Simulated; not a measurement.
GdP:

```xyz
2
Lattice="0.0000 2.8699 2.8699 2.8699 0.0000 2.8699 2.8699 2.8699 0.0000" Properties=species:S:1:pos:R:3 pbc="T T T"
Gd    0.0000    0.0000    0.0000
P     2.8699    2.8699    2.8699
```

The cell comes from a database or a generator and needn't be the stable form of this composition.

Base run:

| Property | Result |
| --- | --- |
| Program | unnamed code |
| Functional | PBEsol |
| Potentials or basis | all-electron LAPW, scalar-relativistic |
| Cutoff | 189 eV |
| Density cutoff | 757 eV |
| Basis error allowed | 0.001 eV/atom |
| k mesh | 8 × 8 × 8 |
| Occupations | fermi-dirac, width 0.05 eV |
| Spin | collinear spin, ferromagnetic start |
| Starting moments | [7.0, 0.0] μB |
| Hubbard terms | Gd f U = 8 eV |

Its results: band gap on the k mesh none (metal or under the smearing width); pressure -3.0 GPa; net moment 6.99 μB per cell; site moments Gd +7.08; P -0.10 μB.

Task: The run is repeated on the same cell with these changes: hubbard terms from Gd f U = 8 eV to Gd f U = 2 eV. What comes out?

Result: Band gap on the k mesh none (metal or under the smearing width); pressure -3.5 GPa; net moment 6.98 μB per cell; site moments Gd +7.04; P -0.09 μB.

Caveats: the magnetic state may not be the lowest; an open f shell can end in a state above the lowest; U is the effective U less J, on atomic orbitals that reach past the spheres; spin-orbit coupling is left out, which moves the levels of the heavy elements; a cell with one magnetic atom can't hold antiferromagnetic order, which such compounds often take.

Not every run made on this cell is shown here.

Time and hardware: of two timed runs behind this (inputs of 2 atoms), the shorter needed 13 s of wall time and the longer 14 s, on 2 threads of Arm Neoverse V1. Launch command: `dft run input.yaml --threads 2 --pin off --max-ram 6144MiB --backend cpu --events-out ev --progress --plain --runs-dir out`. The hosts were shared, and the program was a development build.
